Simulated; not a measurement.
Mg2Si: what symmetry allows forces and stress to be

```yaml
crystal:
  lattice:
    - [0.00000, 3.08065, 3.08065]
    - [3.03055, -0.04310, 3.12375]
    - [3.19995, 3.29315, -0.21250]
  atoms:
    - { symbol: Mg, position: [0.27023, 0.20067, 0.26515] }
    - { symbol: Mg, position: [0.73605, 0.79933, 0.73485] }
    - { symbol: Si, position: [0.99371, 0.00000, 0.00000] }
```

The calculation used an electronic-structure code, DFT PBEsol, scalar-relativistic, plane waves, PAW.

Cutoff 420 eV; k points 10×10×10 on the computed 3-atom cell (Γ-centred); Gaussian smearing, width 0.05 eV; no spin polarisation.

This distorted cell has space group C2, with 2 operations.

Problem. Without a calculation: in which directions can each atom feel a force?

Solution. A force must be left unchanged by every operation that keeps its atom in place, so it lies in the space that those operations leave fixed. Atoms that the group maps onto each other feel forces of one size.
| atom | site symmetry | operations at the site | equivalent to atom | allowed force (Cartesian) |
| --- | --- | --- | --- | --- |
| Mg1 | 1 | 1 | 1 | any direction |
| Mg2 | 1 | 1 | 1 | any direction |
| Si3 | 2 | 2 | 3 | along (0.00, 0.71, 0.71) |

That leaves 4 independent force components of 9, tied by 1 condition that the forces sum to zero, so 3 remain. A relaxation in this cell that keeps the symmetry moves the atoms in these directions alone.

Problem. And the stress tensor?

Solution. It must be invariant under the point group, which leaves 4 independent components: yy = zz. Further linear relations between components hold in this frame.

Problem. Do the computed values obey this?

Solution. Yes. Forces (eV/Å):
```
Mg1  0.715 -0.532  0.275
Mg2 -0.715  0.275 -0.532
Si3  0.000  0.257  0.257
```

Stress (GPa, compression positive, xx yy zz yz xz xy): 1.82 0.10 0.10 5.00 1.00 -1.00. The program imposes the same operations on density, forces and stress, so this confirms the analysis and is no independent test of the calculation.

Cost: the PBEsol single point behind this (3 atoms in its input) took 28 s (wall time) on one thread (processor not recorded). Command: `dft run input.yaml --threads 1 --pin off --max-ram 1331MiB --backend cpu --events-out ev --progress --plain --runs-dir out`. The program was a development build.
